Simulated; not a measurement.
# Run times of several calculations on ZnS with oxygen replacing S

ZnS with oxygen replacing S, neutral cell. Cell: 48 atoms, space group P3m1, a = 7.624 Å, b = 7.624 Å, c = 18.690 Å, α = 90.00°, β = 90.00°, γ = 120.00°.

All runs are DFT with the program on 4 threads of Arm Neoverse V1 (aarch64; 8 cores open to the job, memory cap 8.0 GiB, no GPU), a shared host.

(1) Rank the runs by wall time, shortest first.
A. relaxation of the ions, PBE, 420 eV, 3×3×1 k-points, smearing 0.01 eV
B. single point, PBE, 420 eV, 3×3×1 k-points, smearing 0.01 eV
C. single point at relaxed positions, r2SCAN, 500 eV, 3×3×1 k-points, smearing 0.01 eV

Results:

(1) B (49 s, 3.2 GiB), C (93 s, 5.3 GiB), A (2.6 min, 3.9 GiB).
